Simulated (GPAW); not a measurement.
# GaGeTe (R-3m) in GPAW: a series of runs

Aim: see how the results for GaGeTe move with the level of theory and the settings. Levels: LDA, r2SCAN. Tasks: equation of state, band structure.

All numbers are computed with GPAW 26.7.0; they aren't measurements. Logs are shortened: lines on timing, memory, paths and dates and some standing lists are left out, and cuts for length are marked. The log counts tension as positive stress, the text compression.

## (1) Starting point

Symmetry: R-3m, No. 166, trigonal system. Conventional cell: a = 4.072 Å, b = 4.072 Å, c = 36.015 Å, α = 90.00°, β = 90.00°, γ = 120.00°. Around Te (site symmetry 3m) lie 3 Ga at 2.67 Å. Ge (site symmetry 3m) has 1 Ga at 2.44 Å and 3 Ge at 2.48 Å as nearest neighbours. Around Ga (site symmetry 3m) lie 1 Ge at 2.44 Å and 3 Te at 2.67 Å.

The cell is a database's computed one.

## (2) Equation of state, LDA

run.py

```python
from ase import Atoms
from ase.eos import EquationOfState
from ase.io import Trajectory
from ase.units import GPa
from ase.parallel import parprint
from gpaw import GPAW, PW

atoms = Atoms(['Te', 'Te', 'Ge', 'Ge', 'Ga', 'Ga'],
              cell=[[2.0360825463, 1.1755328062, 12.0049082522],
                    [-2.0360825463, 1.1755328062, 12.0049082522],
                    [0.0, -2.3510656124, 12.0049082522]],
              scaled_positions=[[0.88636525, 0.88636525, 0.88636525],
                                [0.11363475, 0.11363475, 0.11363475],
                                [0.67776313, 0.67776313, 0.67776313],
                                [0.32223687, 0.32223687, 0.32223687],
                                [0.74540703, 0.74540703, 0.74540703],
                                [0.25459297, 0.25459297, 0.25459297]],
              pbc=True)

traj = Trajectory('eos.traj', 'w')
volumes, energies = [], []
for x in [0.94, 0.96, 0.98, 1.0, 1.02, 1.04, 1.06]:
    a = atoms.copy()
    a.set_cell(atoms.cell * x**(1 / 3), scale_atoms=True)
    calc = GPAW(mode=PW(600),
                xc='LDA',
                kpts={'size': (5, 5, 5), 'gamma': True},
                occupations={'name': 'fermi-dirac', 'width': 0.05},
                nbands=27,
                convergence={'density': 1e-05, 'energy': 1e-05},
                maxiter=150,
                txt=f'eos-{x:.2f}.txt')
    a.calc = calc
    energies.append(a.get_potential_energy(force_consistent=True))
    volumes.append(a.get_volume())
    p = -a.get_stress()[:3].mean() / GPa
    calc.write(f'eos-{x:.2f}.gpw')
    traj.write(a)
    parprint(f'{x:.2f} {volumes[-1]:10.4f} A^3 {energies[-1]:14.6f} eV {p:9.3f} GPa', flush=True)

v0, e0, B = EquationOfState(volumes, energies, eos='birchmurnaghan').fit()
parprint(f'V0 = {v0:.4f} A^3, E0 = {e0:.6f} eV, B0 = {B / GPa:.2f} GPa')
```

Potentials or basis: the program's PAW data sets (release 1.2.1) made for this functional, pw.

Run with:

```sh
> OMP_NUM_THREADS=1 mpirun -n 4 gpaw python run.py
```

What it wrote:

```text
__  _  _
 | _ |_)|_||  |
 |__||  | ||/\| - 26.7.0

Input parameters:
  mode=PW(ecut=600.0),
  convergence={'density': 1e-05, 'energy': 1e-05},
  kpts=MonkhorstPack(size=(5, 5, 5), gamma=True),
  maxiter=150,
  nbands=27,
  occupations=Occupations(name='fermi-dirac', width=0.05),
  xc=XC(name='LDA')

Diagonalizing LCAO Hamiltonian
Converting LCAO to pw mode

       Te

       Ga

       Ge

       Ge

       Ga

       Te

Atoms  # Å, Bohr magnetons
|   | symbol |         x |         y |         z |    initial magnetic moments |
|---|--------|-----------|-----------|-----------|-----------------------------|
| 0 |     Te | -0.000000 |  0.000000 | 31.490767 | ( 0.0000,  0.0000,  0.0000) |
| 1 |     Te | -0.000000 | -0.000000 |  4.037213 | ( 0.0000,  0.0000,  0.0000) |
| 2 |     Ge |  0.000000 | -0.000000 | 24.079555 | ( 0.0000,  0.0000,  0.0000) |
| 3 |     Ge |  0.000000 |  0.000000 | 11.448425 | ( 0.0000,  0.0000,  0.0000) |
| 4 |     Ga | -0.000000 | -0.000000 | 26.482806 | ( 0.0000,  0.0000,  0.0000) |
| 5 |     Ga | -0.000000 | -0.000000 |  9.045174 | ( 0.0000,  0.0000,  0.0000) |

Unit cell  # Å
| periodic |         x |         y |         z |   lengths |    angles |
|----------|-----------|-----------|-----------|-----------|-----------|
|      yes |  2.008565 |  1.159645 | 11.842660 | 12.067630 | 19.162066 |
|      yes | -2.008565 |  1.159645 | 11.842660 | 12.067630 | 19.162066 |
|      yes |  0.000000 | -2.319291 | 11.842660 | 12.067630 | 19.162066 |

Number of symmetries: 12
Symmetry operations  # r_c * U_cc + t_c -> r_c
|    | kind |            matrix            |
|----|------|------------------------------|
|  0 |  E   |  1, 0, 0,  0, 1, 0,  0, 0, 1 |
|  1 |  σ   |  1, 0, 0,  0, 0, 1,  0, 1, 0 |
|  2 |  σ   |  0, 1, 0,  1, 0, 0,  0, 0, 1 |
|  3 |  C3  |  0, 1, 0,  0, 0, 1,  1, 0, 0 |
|  4 |  C3  |  0, 0, 1,  1, 0, 0,  0, 1, 0 |
|  5 |  σ   |  0, 0, 1,  0, 1, 0,  1, 0, 0 |
|  6 |  C2  |  0, 0,-1,  0,-1, 0, -1, 0, 0 |
|  7 |  S6  |  0, 0,-1, -1, 0, 0,  0,-1, 0 |
|  8 |  S6  |  0,-1, 0,  0, 0,-1, -1, 0, 0 |
|  9 |  C2  |  0,-1, 0, -1, 0, 0,  0, 0,-1 |
| 10 |  C2  | -1, 0, 0,  0, 0,-1,  0,-1, 0 |
| 11 |  i   | -1, 0, 0,  0,-1, 0,  0, 0,-1 |

BZ-sampling:
  Number of BZ points: 125
  Number of IBZ points: 19

  Monkhorst-Pack size: [5, 5, 5]
  Monkhorst-Pack shift: [0, 0, 0]

K-points  # in reciprocal-cell coordinates
|     |                                coordinates |     weight |
|-----|--------------------------------------------|------------|
|   0 | (  0.00000000,   0.00000000,   0.00000000) | 0.00800000 |
|   1 | (  0.20000000,   0.00000000,  -0.20000000) | 0.04800000 |
|   2 | (  0.20000000,   0.00000000,   0.00000000) | 0.04800000 |
|   3 | (  0.20000000,   0.20000000,  -0.20000000) | 0.04800000 |
|   4 | (  0.20000000,   0.20000000,   0.00000000) | 0.04800000 |
|   5 | (  0.20000000,   0.20000000,   0.20000000) | 0.01600000 |
|   6 | (  0.40000000,  -0.20000000,  -0.20000000) | 0.04800000 |
|   7 | (  0.40000000,   0.00000000,  -0.40000000) | 0.04800000 |
|   8 | (  0.40000000,   0.00000000,  -0.20000000) | 0.09600000 |
|   9 | (  0.40000000,   0.00000000,   0.00000000) | 0.04800000 |
| ... |                                            |            |
|  18 | (  0.40000000,   0.40000000,   0.40000000) | 0.01600000 |

Plane wave coefficients: 5552
Cutoff: 600.0 eV

Spin-components: 1 (collinear spins)
Bands:           27
Projectors:      30
Spin-degeneracy: 2
Datatype:        complex128

Parallelization:
  kpt:    4
  domain: 1
  band:   1

Density:
  Valence electrons: 26.0
  Components: 1
  Grid points: [70 70 70]
  Charge: 0.0  # |e|

Potential:
  Grid points: [70 70 70]

species:
  Te:
    name:    Tellurium
    Z:       52.0
    valence: 6
    core:    46
    charge:  0.0  # [|e|]
    compensation charges:
      type: gauss
      rc: 0.36  # [Å]
      lmax: 2
    cutoffs:
      filter: 2.09  # [Å]
      core: 3.17  # [Å]
    projectors
    | kind |    occ | energy [eV] | rcut [Å] |
    |------|--------|-------------|----------|
    |   5s |  2.000 |     -15.337 |    1.180 |
    |   5p |  4.000 |      -6.113 |    1.196 |
    |    s |        |      11.875 |    1.180 |
    |    p |        |      21.098 |    1.196 |
    |    d |        |       0.000 |    1.238 |

    Using partial waves for Te as LCAO basis

  Ge:
    name:    Germanium
    Z:       32.0
    valence: 4
    core:    28
    charge:  0.0  # [|e|]
    compensation charges:
      type: gauss
      rc: 0.32  # [Å]
      lmax: 2
    cutoffs:
      filter: 1.77  # [Å]
      core: 3.42  # [Å]
    projectors
    | kind |    occ | energy [eV] | rcut [Å] |
    |------|--------|-------------|----------|
    |   4s |  2.000 |     -11.940 |    1.005 |
    |   4p |  2.000 |      -4.047 |    1.005 |
    |    s |        |      15.272 |    1.005 |
    |    p |        |      23.164 |    1.005 |
    |    d |        |       0.000 |    1.005 |

    Using partial waves for Ge as LCAO basis

  Ga:
    name:    Gallium
    Z:       31.0
    valence: 3
    core:    28
    charge:  0.0  # [|e|]
    compensation charges:
      type: gauss
      rc: 0.37  # [Å]
      lmax: 2
    cutoffs:
      filter: 2.06  # [Å]
      core: 4.17  # [Å]
    projectors
    | kind |    occ | energy [eV] | rcut [Å] |
    |------|--------|-------------|----------|
    |   4s |  2.000 |      -9.167 |    1.164 |
    |   4p |  1.000 |      -2.734 |    1.164 |
    |    s |        |      18.045 |    1.164 |
    |    p |        |      24.478 |    1.164 |
    |    d |        |       0.000 |    1.164 |

    Using partial waves for Ga as LCAO basis

Reference energy: -588926.739921  # eV

eigensolver:
  PPCG
  Converge bands: occupied
  niter=2

density mixing:
  MSR1-Mixer
  Pratt-step length: 0.05
  Maximum mixing coefficient: 0.75
  Old densities: 10
  SVD Regularization: 0.005
  Good broyden scale: 1.0
  Trust region scale: 1.0
  Backstep threshold: 4.0
  History deletion threshold: 6.0
  Fourier metric: weight=20.0, sigma=0.015

occupation numbers:
  Fermi-Dirac:
    width: 0.0500  # eV

poisson solver:
  ecut: 4800.0  # eV

xc functional:
  name: None

convergence criteria:
[... 6 lines left out ...]
|iter     | |      energy | eigst |  dens |
|---------|-|-------------|-------|-------|
|iter:   1| |  -26.854730 | -0.34 |       |
|iter:   2| |  -26.755110 | -2.24 | -0.98 |
|iter:   3| |  -26.736137 | -2.42 | -1.00 |
|iter:   4| |  -26.461567 | -2.64 | -1.26 |
|iter:   5| |  -26.458779 | -4.10 | -1.99 |
|iter:   6| |  -26.458762 | -5.34 | -2.58 |
|iter:   7| |  -26.458721c| -6.22 | -2.99 |
|iter:   8| |  -26.458722c| -7.52c| -3.57 |
|iter:   9| |  -26.458722c| -7.91c| -4.33 |
|iter:  10| |  -26.458722c| -8.55c| -5.08c|

Converged in 10 steps
Energy contributions relative to reference atoms: (reference = -588926.739921)

Energy contributions:
  Kinetic:          77.861145
  Coulomb:         -70.183221
  Zero:              0.291372
  External:          0.000000
  Xc:              -34.427945
  Entropy:          -0.000145
  Spinorbit:         0.000000
  ----------------------------
  Free energy:     -26.458794
  Extrapolated:    -26.458722

dipole moment: (-0.000000, -0.000000, 0.000681)  # |e|*Ang

Fermi level: 4.884
Eigenvalues  # (at kpt = [0.000, 0.000, 0.000])
| band index |      eig [eV] | occ [0-2] |
|------------|---------------|-----------|
|          0 |        -8.187 |     2.000 |
|        ... |               |           |
|          5 |         2.096 |     2.000 |
|          6 |         3.463 |     2.000 |
|          7 |         3.463 |     2.000 |
|          8 |         3.623 |     2.000 |
|          9 |         3.623 |     2.000 |
|         10 |         3.679 |     2.000 |
[... 8 lines left out ...]
|         19 |         8.425 |     0.000 |
|         20 |         8.819 |     0.000 |
|        ... |               |           |
|         26 |        12.424 |     0.000 |

Gap: 0.557 eV
Transition (v -> c):
  (s=0, k=18, n=12, [0.40, 0.40, 0.40]) -> (s=0, k=18, n=13, [0.40, 0.40, 0.40])
No difference between direct/indirect transitions

Stress tensor  # eV/Ang^3
|         x |         y |         z |
|-----------|-----------|-----------|
| -0.002200 |  0.000000 |  0.000000 |
| -0.000000 | -0.002200 | -0.000000 |
|  0.000000 | -0.000000 | -0.000229 |

# Writing to eos-0.96.gpw (mode='')
```

Run time: 8.3 min. Hardware: 4 MPI ranks of Arm Neoverse V2, shared host; peak memory 1.5 GiB.

Results:

| Item | Value |
| --- | --- |
| Equilibrium volume | 27.71 Å³/atom |
| Bulk modulus at fixed shape and positions | 55 GPa |
| Pressure derivative of the bulk modulus | 4.8 |

Energy against volume, from the lowest point:
```tsv
volume (Å³/atom)	energy (meV/atom)
27.010	3.15
27.584	0.00
28.159	1.09
28.734	5.95
29.308	14.13
29.883	25.27
30.458	39.02
```

Caveat: the cell was scaled at fixed shape and fractional positions, which overstates the stiffness of a crystal with free parameters, most of all of layers and chains; the program warned that so skewed a cell can give wrong results.

## (3) Band structure, r2SCAN

run.py

```python
from ase import Atoms
from ase.dft.bandgap import bandgap
from ase.io import write
from ase.units import GPa
from ase.parallel import parprint
from gpaw import GPAW, PW

atoms = Atoms(['Te', 'Te', 'Ge', 'Ge', 'Ga', 'Ga'],
              cell=[[2.0360825463, 1.1755328062, 12.0049082522],
                    [-2.0360825463, 1.1755328062, 12.0049082522],
                    [0.0, -2.3510656124, 12.0049082522]],
              scaled_positions=[[0.88636525, 0.88636525, 0.88636525],
                                [0.11363475, 0.11363475, 0.11363475],
                                [0.67776313, 0.67776313, 0.67776313],
                                [0.32223687, 0.32223687, 0.32223687],
                                [0.74540703, 0.74540703, 0.74540703],
                                [0.25459297, 0.25459297, 0.25459297]],
              pbc=True)

calc = GPAW(mode=PW(600),
            xc='MGGA_X_R2SCAN+MGGA_C_R2SCAN',
            kpts={'size': (5, 5, 5), 'gamma': True},
            occupations={'name': 'fermi-dirac', 'width': 0.05},
            nbands=27,
            convergence={'density': 1e-05, 'energy': 1e-05},
            maxiter=150,
            txt='gpaw.txt')
atoms.calc = calc
energy = atoms.get_potential_energy()
forces = atoms.get_forces()
stress = atoms.get_stress()
calc.write('gs.gpw')
write('result.traj', atoms)
parprint(f'Energy: {energy:.6f} eV')
parprint('Forces (eV/A):')
parprint(forces.round(4))
parprint('Stress (GPa):', (stress / GPa).round(3))
parprint('Fermi level:', round(calc.get_fermi_level(), 4), 'eV')
parprint(f'Gap: {bandgap(calc)[0]:.4f} eV, direct: {bandgap(calc, direct=True)[0]:.4f} eV')

path = atoms.cell.bandpath('GLB1,BZGX,QFP1Z,LP', npoints=60, eps=1e-4)
bs_calc = calc.fixed_density(kpts=path, symmetry='off', nbands=53,
                             convergence={'bands': 'CBM+6.0', 'eigenstates': 1e-6}, txt='bands.txt')
bs = bs_calc.band_structure()
bs.write('bs.json')
parprint(f'Gap on the path: {bandgap(bs_calc)[0]:.4f} eV')
```

Potentials or basis: GPAW PAW data sets (gpaw-data 1.2.1), pw.

Run with:

```sh
> OMP_NUM_THREADS=1 mpirun -n 4 gpaw python run.py
```

It took 18 min on 4 MPI ranks of Arm Neoverse V2, shared host; peak memory 0.97 GiB.

It converged, with:

```
Free energy             : -83.8228 eV
Pressure                : -0.1 GPa
Largest force           : 0.036 eV/Å
Band gap on the k mesh  : 0.76 eV, direct
Band gap along the path : 0.61 eV, direct
```

Forces in eV/Å, atoms in the order of the input:
```
Te   0.000  0.000  0.036
Te   0.000  0.000 -0.036
Ge   0.000  0.000 -0.025
Ge   0.000  0.000  0.025
Ga   0.000  0.000  0.026
Ga   0.000  0.000 -0.026
```

Stress tensor (GPa, compression positive):
```
 0.04  0.00  0.00
 0.00  0.04  0.00
 0.00  0.00 -0.23
```

Levels at the corners of the path, in eV from the valence-band top:
| point | band 10 | band 11 | band 12 | band 13 | band 14 | band 15 | band 16 | band 17 |
| --- | --- | --- | --- | --- | --- | --- | --- | --- |
| Γ | -1.20 | -0.97 | -0.65 | -0.65 | 0.75 | 1.61 | 1.97 | 2.90 |
| L | -2.79 | -2.66 | -1.97 | -1.79 | 1.24 | 1.40 | 1.56 | 2.19 |
| B1 | -2.84 | -2.62 | -2.42 | -2.20 | 1.78 | 1.97 | 2.95 | 3.51 |
| B | -2.84 | -2.62 | -2.42 | -2.20 | 1.78 | 1.97 | 2.95 | 3.51 |
| Z | -1.27 | -0.64 | -0.64 | 0.00 | 0.61 | 1.22 | 1.96 | 2.91 |
| Γ | -1.20 | -0.97 | -0.65 | -0.65 | 0.75 | 1.61 | 1.97 | 2.90 |
| X | -2.77 | -2.69 | -2.41 | -2.21 | 1.78 | 1.97 | 3.12 | 3.27 |
| Q | -2.77 | -2.69 | -2.41 | -2.21 | 1.78 | 1.97 | 3.12 | 3.27 |
| F | -2.61 | -2.55 | -2.02 | -1.58 | 0.83 | 1.44 | 1.53 | 2.00 |
| P1 | -2.67 | -2.57 | -2.01 | -1.64 | 0.91 | 1.49 | 1.54 | 1.98 |
| Z | -1.27 | -0.64 | -0.64 | 0.00 | 0.61 | 1.22 | 1.96 | 2.91 |
| L | -2.79 | -2.66 | -1.97 | -1.79 | 1.24 | 1.40 | 1.56 | 2.19 |
| P | -2.67 | -2.57 | -2.01 | -1.64 | 0.91 | 1.49 | 1.54 | 1.98 |

Caveat: the PAW data sets were made with another functional, which shifts forces and pressure a little; spin-orbit coupling is left out, which moves the levels of the heavy elements; the mesh misses the band edges, which the band path finds closer together; the program warned that so skewed a cell can give wrong results.
